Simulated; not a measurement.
## InP: bowing of the gap in an alloy

InP, F-43m, a = 5.879 Å. The program: PBEsol, PAW, 420 eV, Γ-centred 6×6×6 mesh on 8 atoms, Gaussian smearing 0.01 eV; no spin polarisation. Ga replaces In on a share x of its sites in ordered cells of 8 atoms, relaxed within their symmetry; both ends keep this structure. The gap is sought over the whole zone.

```
    x gap (eV)
0.000     0.569
0.250         ?
0.500     0.895
0.750     1.164
1.000     1.454
```

Fit E(x) = (1 − x)E(0) + xE(1) − b x(1 − x) to the other rows and predict the missing gap.

With w = x(1 − x) and the drop under the straight line: x = 0.500, w = 0.2500, drop 0.116 eV; x = 0.750, w = 0.1875, drop 0.069 eV. Σ w·drop / Σ w² gives b = 0.4302 eV. At x = 0.250 the line stands at 0.790 eV and the form gives 0.710 eV. The run gave 0.762 eV, so the fit is 0.052 eV too low, 5.9 % of the span of the series, against an rms of 0.011 eV on the fitted rows. Row by row, drop/w is 0.15 eV here and 0.37 to 0.47 eV in the others: the bowing changes with x and with the order of each cell, so one b can't serve all rows. These are small ordered cells, whose bowing can differ much from a random alloy's.

Semilocal functionals give gaps under the measured ones; changes of the gap mostly carry over better.

Cost: 5 runs of about 7.3 core-minutes in all, on Arm Neoverse V1 (shared hosts).

The gap widens at every step from InP to GaP and stays below the straight line at all three mixed compositions. The widening probably comes mainly from the shorter Ga–P bond: the conduction minimum at Γ is antibonding between cation s and P s states, so it rises as the lattice contracts. Towards GaP this rise stops controlling the gap, because the lowest conduction states of GaP lie near X. A single parabola through both ends therefore mixes two band edges that respond differently to composition and strain, and its b isn't the bowing of the direct gap.

Ordering may add to the uneven bowing. If the equal mixture has alternating cation layers, its tetragonal symmetry splits the valence top and lets folded X states couple to Γ, both of which can narrow the gap. A cubic arrangement at the quarter compositions would leave the valence top unsplit by the crystal field. Without the k-points of the band edges, the series can't place the crossover from direct to indirect gap.
